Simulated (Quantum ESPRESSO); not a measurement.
Crystal: LaSb.

```xyz
2
Lattice="0.0000 3.2450 3.2450 3.2450 0.0000 3.2450 3.2450 3.2450 0.0000" Properties=species:S:1:pos:R:3 pbc="T T T"
La    0.0000    0.0000    0.0000
Sb    3.2450    3.2450    3.2450
```

```yaml
Program: Quantum ESPRESSO 7.5
Task: single point
Functional: PBEsol
Potentials_or_basis: GBRV 1.5 PBEsol
Cutoff: 612 eV
Density_cutoff: 4898 eV
k_mesh: 7 × 7 × 7
Occupations: fermi-dirac, width 0.05 eV
Spin: no spin polarisation
```

On this cell: pressure -1.0 GPa; largest force zero by symmetry; band gap on the k mesh none (metal or under the smearing width).

The same run follows on a disturbed copy (atoms moved at random, drawn with an rms of 0.05 Å):

```
La Sb
1.0
     0.00000    3.24500    3.24500
     3.24500    0.00000    3.24500
     3.24500    3.24500    0.00000
La Sb
1 1
Direct
  0.99346 0.99185 0.01629
  0.49396 0.49807 0.50221
```

Task: What changes?

Result: The energy (extrapolated to zero smearing) moves by +2.8 meV/atom; pressure -1.0 GPa; largest force 0.196 eV/Å; band gap on the k mesh none (metal or under the smearing width).

Forces in eV/Å, atoms in the order of the input:
```
La  -0.090 -0.156  0.077
Sb   0.090  0.156 -0.077
```

Stress tensor (GPa, compression positive):
```
-1.01 -0.03  0.01
-0.03 -0.93  0.02
 0.01  0.02 -1.02
```

Cost: of two timed runs behind this (PBEsol single point; inputs of 2 atoms), the shorter needed 21 s of wall time and the longer 53 s, on 2 MPI ranks of Intel Xeon 6975P-C (Granite Rapids). Launch command of the longer: `OMP_NUM_THREADS=1 mpirun -n 2 pw.x -nk 2 -in pw.in > pw.out`. The hosts were shared, so the times are rough.
